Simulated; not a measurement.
## CuO (Tenorite): the effect of Hubbard term

The system is CuO (Tenorite).

```xyz
4
Lattice="2.3447 -1.7134 0.0000 2.3447 1.7134 0.0000 -0.8606 0.0000 5.0594" Properties=species:S:1:pos:R:3 pbc="T T T"
Cu    0.7420   -0.8457    2.5297
Cu    1.1723    0.8457    0.0000
O     1.6421    0.2841    3.8133
O     2.0724   -0.2841    1.2836
```

Alike in all runs:

```yaml
Program: an electronic-structure code
Task: density of states
Functional: PBEsol
Potentials_or_basis: all-electron LAPW, scalar-relativistic
Cutoff: 426 eV (chosen from the basis error)
Basis_error_allowed: 0.002 eV/atom
k_mesh: 10 × 10 × 5
Occupations: fermi-dirac, width 0.05 eV
Spin: no spin polarisation
```

| Hubbard term | pressure (GPa) | largest force (eV/Å) |
| --- | --- | --- |
| none | -2.7 | 0.76 |
| Cu d U = 2 eV | -1.9 | 0.76 |
| Cu d U = 4 eV | ? | ? |
| Cu d U = 6 eV | 0.4 | 0.81 |
| Cu d U = 8 eV | 1.8 | 0.83 |

Problem. What does the run with Hubbard term Cu d U = 4 eV give?

Solution. Pressure -0.8 GPa; largest force 0.78 eV/Å.

Worked out: A parabola through the other rows of the pressure, of slope 0.565 GPa per eV there, gives -0.8 GPa, against the run's -0.8. A parabola through the other rows of the largest force, of slope 0.0095 eV/Å per eV there, gives 0.78 eV/Å, against the run's 0.78.

Caveats: the run has no spin polarisation; U is the effective U less J, on atomic orbitals that reach past the spheres (some runs); U without spin polarisation on a metal has little footing (some runs); semilocal functionals often make such compounds metallic where correlation or magnetic order opens a gap, which also shifts bond lengths (some runs).

Run times: 5 timed runs behind this (inputs of 4 atoms) took 61 to 81 s of wall time each (median 75 s), on 2 threads of AMD EPYC 7R13 (Zen 3). Launch command: `dft run input.yaml --threads 2 --pin off --max-ram 8192MiB --backend cpu --events-out ev --progress --plain --runs-dir out`. The hosts were shared, so the times are rough. The program was a development build.
